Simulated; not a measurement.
# ¹⁷O NMR of the central transition in CsCdN3O6

Cell: a structure deposited in the COD, ions relaxed with PBE at fixed cell.

```yaml
crystal:
  lattice:
    - [3.86525, 2.23160, 3.13900]
    - [-3.86525, 2.23160, 3.13900]
    - [0.00000, -4.46321, 3.13900]
  atoms:
    - { symbol: Cs, position: [0.55560, 0.55560, 0.55560] }
    - { symbol: Cd, position: [0.02000, 0.02000, 0.02000] }
    - { symbol: N, position: [0.03997, 0.07122, 0.47215] }
    - { symbol: N, position: [0.47215, 0.03997, 0.07122] }
    - { symbol: N, position: [0.07122, 0.47215, 0.03997] }
    - { symbol: O, position: [0.85057, 0.06633, 0.60434] }
    - { symbol: O, position: [0.60434, 0.85057, 0.06633] }
    - { symbol: O, position: [0.06633, 0.60434, 0.85057] }
    - { symbol: O, position: [0.24044, 0.06828, 0.58200] }
    - { symbol: O, position: [0.58200, 0.24044, 0.06828] }
    - { symbol: O, position: [0.06828, 0.58200, 0.24044] }
```

Atom numbers follow the list; atoms alike are taken as one site, whose name carries the number of the first.

Level of theory: DFT, PBE, plane waves and PAW, scalar-relativistic, 420 eV cutoff, Γ-centred 4×4×4 k-points, Fermi–Dirac smearing 0.02 eV.

¹⁷O has I = 5/2 and Q = -25.58 mb (Pyykkö 2018); at 28.2 T its Larmor frequency is ν₀ = 162.8 MHz. Only the quadrupole interaction is simulated: positions count from each site's isotropic chemical shift, and J coupling is left out, as are shift anisotropy and dipolar coupling, which fast spinning averages.

Problem. What does the ¹⁷O spectrum (fast magic-angle spinning) show for each site?

Solution. 

```tsv
site	first shell	C_Q (MHz)	η	P_Q (MHz)	δ_QIS (ppm)	breadth (kHz)
O6	1 N at 1.26 Å; also 2 Cd at 2.46–3.33 Å, 2 Cs at 3.13–3.22 Å	10.5	0.77	11.5	-29.8	11.0
O9	1 N at 1.25 Å; also 2 Cd at 2.69–3.30 Å, 2 Cs at 3.17–3.29 Å	11.4	0.58	12.0	-32.7	12.4
```

δ_QIS = −(ν_Q²/30ν₀²)[I(I+1) − 3/4](1 + η²/3) × 10⁶ ppm with ν_Q = 3|C_Q|/[2I(2I−1)]; it falls as 1/B₀² in ppm, and the breadth as 1/B₀ in kHz.

Time and hardware: the run behind this (11 atoms in its input) took 94 s on one thread of Arm Neoverse V1. Launch command: `dft run input.yaml --threads 1 --pin off --max-ram 3072MiB --backend cpu --events-out ev --progress --plain --runs-dir out`. The host was shared, and the program was a development build.
